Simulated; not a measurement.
# Trial inputs on Cs$_{2}$PtC$_{2}$

All trials start from this input:

```yaml
crystal:
  lattice:
    - [5.630100162, 0.0, 0.0]
    - [-2.815050081, 4.8758097662, 0.0]
    - [0.0, 0.0, 5.2294]
  atoms:
    - { symbol: Cs, position: [0.3333333333, 0.6666666667, 0.2683] }
    - { symbol: Cs, position: [0.6666666667, 0.3333333333, 0.7317] }
    - { symbol: Pt, position: [0.0, 0.0, 0.0] }
    - { symbol: C, position: [0.0, 0.0, 0.3795] }
    - { symbol: C, position: [0.0, 0.0, 0.6205] }
basis:
  ecutwfc: 420
kpoints:
  mp_grid: { grid: [3, 3, 4] }
hamiltonian:
  xc: pbe
scf:
  occupations: { method: gaussian, width: 0.1 }
output:
  forces: true
  stress: true
  eigenvalues: true
```

Command:

```bash
dft run input.yaml --threads 1 --pin off --max-ram 1331MiB --backend cpu --events-out ev --progress --plain --runs-dir out
```

The run converges in 7 SCF iterations on 10 irreducible k-points: pressure 1.53 GPa, largest force 0.635 eV/Å, gap on the sampled k-points 1.28 eV.

The inputs are trials, many of them unsound on purpose. Their numbers show the effect of the settings and aren't properties of the material. Each trial's input is given as a difference from the reference's; energies are extrapolated to zero smearing where there is one, and pressure is positive in compression. Charged cells sit in a uniform background, and their pressures hang on that convention.

Trial 1 (strained):

```diff
 crystal:
   lattice:
-    - [5.630100162, 0.0, 0.0]
-    - [-2.815050081, 4.8758097662, 0.0]
-    - [0.0, 0.0, 5.2294]
+    - [5.8033880956, 0.2678931564, 0.1432463057]
+    - [-2.6696917688, 4.8504791793, 0.016279763]
+    - [0.1330513152, 0.0942775724, 5.2750478031]
 basis:
-  ecutwfc: 420
+  ecutwfc: 480
+  precision: f64
 kpoints:
-  mp_grid: { grid: [3, 3, 4] }
+  mp_grid: { kspacing: 0.62 }
```

The run converges in 7 SCF iterations on 8 irreducible k-points: energy 75.4 meV per atom above the reference, pressure 0.20 GPa, largest force 1.248 eV/Å, gap on the sampled k-points 1.13 eV.

Trial 2:

```diff
 kpoints:
-  mp_grid: { grid: [3, 3, 4] }
+  mp_grid: { grid: [3, 3, 2] }
 scf:
-  occupations: { method: gaussian, width: 0.1 }
+  occupations: { method: tetrahedron }
+  convergence: { dr2_threshold: "1e-4 eV" }
```

The run converges in 5 SCF iterations on 6 irreducible k-points: energy 75.7 meV per atom above the reference, pressure 2.15 GPa, largest force 0.833 eV/Å, gap on the sampled k-points 1.18 eV. It warns that the printed bands weren't solved further after the SCF; that the SCF threshold is loose for the forces; that the SCF threshold is loose for the stress; that forces and stress under tetrahedra may miss the energy's slope.

Trial 3:

```diff
+total_charge: -40
 scf:
+  max_iter: 64
```

The run converges in 15 SCF iterations on 10 irreducible k-points: pressure 27.23 GPa (with the neutralising background of the charged cell), largest force 2.899 eV/Å, no gap.

Trial 4:

```diff
+total_charge: -1
 kpoints:
-  mp_grid: { grid: [3, 3, 4] }
+  mp_grid: { kspacing: 0.86 }
 hamiltonian:
-  xc: pbe
+  xc: pw92
+  hubbard: { sites: [{ species: Pt, l: d, u_eff: 3.3 }] }
 scf:
+  max_iter: 30
+  convergence: { dr2_threshold: "1e-11 eV" }
```

The run converges in 13 SCF iterations on 4 irreducible k-points: pressure -5.13 GPa (with the neutralising background of the charged cell), largest force 0.329 eV/Å, no gap. It warns that the count of filled bands differs between k-points. Under a U the state reached may not be the lowest.

Trial 5 (origin moved):

```diff
 crystal:
   atoms:
-    - { symbol: Cs, position: [0.3333333333, 0.6666666667, 0.2683] }
-    - { symbol: Cs, position: [0.6666666667, 0.3333333333, 0.7317] }
-    - { symbol: Pt, position: [0.0, 0.0, 0.0] }
-    - { symbol: C, position: [0.0, 0.0, 0.3795] }
-    - { symbol: C, position: [0.0, 0.0, 0.6205] }
+    - { symbol: Cs, position: [1.1093333333, 0.9806666667, 1.2253] }
+    - { symbol: Cs, position: [1.4426666667, 0.6473333333, 1.6887] }
+    - { symbol: Pt, position: [0.776, 0.314, 0.957] }
+    - { symbol: C, position: [0.776, 0.314, 1.3365] }
+    - { symbol: C, position: [0.776, 0.314, 1.5775] }
 hamiltonian:
-  xc: pbe
+  xc: lda
```

The run converges in 7 SCF iterations on 10 irreducible k-points: pressure -2.13 GPa, largest force 0.689 eV/Å, gap on the sampled k-points 1.24 eV.

Trial 6:

```diff
 basis:
-  ecutwfc: 420
+  ecutwfc: "11 Ha"
 hamiltonian:
+  pseudopotentials: { kind: nc }
 scf:
+  mixing: { algorithm: broyden, preconditioner: ldos }
+  initial_density: { chi_scale: 0, normalization: atom }
+  max_iter: 68
```

The run converges in 9 SCF iterations on 10 irreducible k-points: pressure 5.97 GPa (unreliable at so low a cutoff), largest force 5.520 eV/Å (unreliable too), gap on the sampled k-points 1.28 eV. It warns that the cutoff lies under the recommended one, 1143 eV for these potentials.

Trial 7:

```diff
 scf:
+  mixing: { beta: 0.31 }
+  lower_state_search: heavy
+  max_iter: 62
```

The program refuses the input:

```text
Error: YAML parse error: error: line 21 column 3: unknown variant `heavy`, expected one of off, light, standard, full
```

Next try, with these keys changed back:

```diff
 scf:
-  lower_state_search: heavy
```

The run converges in 7 SCF iterations on 10 irreducible k-points: the reference's energy to 0.01 meV per atom, pressure 1.53 GPa, largest force 0.635 eV/Å, gap on the sampled k-points 1.28 eV.

Trial 8:

```diff
 kpoints:
-  mp_grid: { grid: [3, 3, 4] }
+  mp_grid: { grid: [3, 3, 2] }
 hamiltonian:
-  xc: pbe
+  xc: lda
```

The run converges in 7 SCF iterations on 6 irreducible k-points: pressure -1.52 GPa, largest force 0.760 eV/Å, gap on the sampled k-points 1.13 eV.

Trial 9:

```diff
 scf:
-  occupations: { method: gaussian, width: 0.1 }
+  occupations: { method: fermi_dirac }
```

The run converges in 7 SCF iterations on 10 irreducible k-points: energy 0.07 meV per atom above the reference, pressure 1.53 GPa, largest force 0.637 eV/Å, gap on the sampled k-points 1.28 eV.

Wall time of the runs with 5 atoms in the input, where recorded: LDA single point (2 runs), 4.2 to 6 s each; PBE single point (7 runs), 3.7 to 31 s each; LDA+U single point, 8.9 s. They ran on one thread (processor not recorded). The times give a sense of scale, and aren't a controlled comparison. The program was a development build.
